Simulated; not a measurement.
## NbB2: the effect of target pressure

Crystal: NbB2.

```
Nb B
1.0
     3.08600    0.00000    0.00000
    -1.54300    2.67255    0.00000
     0.00000    0.00000    3.30600
Nb B
1 2
Cartesian
  0.0000 0.0000 0.0000
  1.5430 0.8909 1.6530
  0.0000 1.7817 1.6530
```

Alike in all runs:

* Program: an electronic-structure code
* Task: relaxation of cell and atoms
* Functional: PBEsol
* Potentials or basis: all-electron LAPW, scalar-relativistic
* Basis error allowed: 0.002 eV/atom
* k mesh: 10 × 10 × 8
* Occupations: fermi-dirac, width 0.05 eV
* Spin: no spin polarisation

Each run relaxes the cell or the atoms first.

| target pressure | relaxed volume (Å³/atom) |
| --- | --- |
| 0 GPa | 9.10 |
| 5 GPa | 8.95 |
| 10 GPa | 8.82 |
| 20 GPa | 8.58 |
| 30 GPa | ? |

What does the run with target pressure 30 GPa give?

Relaxed volume 8.36 Å³/atom.

Worked out: In Murnaghan's law V^(-B') rises as a straight line in P. The other rows fit best with B' = 4.8, V0 = 9.10 Å³/atom and B0 = 295 GPa, which gives 8.38 Å³/atom at 30 GPa, against the run's 8.36.

Run times: 5 timed runs behind this (PBEsol cell relaxation; inputs of 3 atoms) needed 14 to 20 s of wall time each (median 17 s), on 2 threads of Arm Neoverse V1. The hosts were shared, so the times are rough. The program was a development build.
